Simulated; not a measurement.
Runs of the program on AlPt. It takes space group Pm-3m (No. 221, cubic). The conventional cell has a = 3.092 Å, b = 3.092 Å, c = 3.092 Å, α = 90.00°, β = 90.00°, γ = 90.00°. Around Pt (site symmetry m-3m) lie 8 Al at 2.68 Å. Al (site symmetry m-3m) has 8 Pt at 2.68 Å as nearest neighbours. Measurements of this composition are mostly on another form, of space group No. 198.

| task | level | cell | points for each segment of the path | gap on the mesh (eV) | pressure (GPa) | relaxed volume (Å³/atom) |
| --- | --- | --- | --- | --- | --- | --- |
| band structure | HSE03 | as given | 4 | none | -3.9 | - |
| single point | B3LYP | as given | - | none | 2.5 | - |
| single point | PBE0 | as given | - | none | -4.1 | - |
| relaxation of cell and atoms | B3LYP | relaxed | - | none | 0.0 | (b) |
| relaxation of cell and atoms | HSE03 | relaxed | - | none | 0.0 | (a) |
| relaxation of cell and atoms | PBEsol0 | relaxed | - | none | 0.0 | 14.18 |
| relaxation of cell and atoms | HSEsol | relaxed | - | none | 0.0 | 14.19 |
| single point | PBEsol0 | as given | - | none | -7.9 | - |

Alike in all rows: potentials or basis built-in PAW; no spin polarisation; k mesh 5 × 5 × 5; cutoff (eV) 420; smearing fermi-dirac 0.05 eV; the mesh is coarse, so values aren't converged.

**Question.** Estimate the missing entries.

**Answer.** (a) 14.47; (b) 14.98.

Caveats: all runs use coarse meshes; the PAW data sets come from PBE, with cores solved anew for the run's functional, which leaves a small shift of forces and pressure; the thresholds are loose for stress (some runs); the plane-wave basis is chosen anew once the cell has moved, so the energies of steps on either side of that aren't comparable (some runs); spin-orbit coupling is left out, which moves the levels of the heavy elements (some runs).

A k mesh can miss the band edges, and the runs leave out spin-orbit coupling on Pt.

A gap of «none» marks a metal or a gap under the smearing width.

Timing: 8 timed runs behind this (inputs of 2 atoms) took 7.5 to 42 s of wall time each (median 24 s), on 2 threads of AMD EPYC 7R13 (Zen 3) or Intel Xeon at 2.7 GHz, plus one NVIDIA H100 GPU for 7 of the runs. For example: PBE0 single point, 7.5 s on one NVIDIA H100 GPU, with 2 threads; PBEsol0 single point, 14 s on 2 threads; PBEsol0 cell relaxation, 32 s on one NVIDIA H100 GPU, with 2 threads; HSEsol cell relaxation, 42 s on one NVIDIA H100 GPU, with 2 threads. This isn't a like-for-like benchmark. The hosts were shared, and the program was a development build.
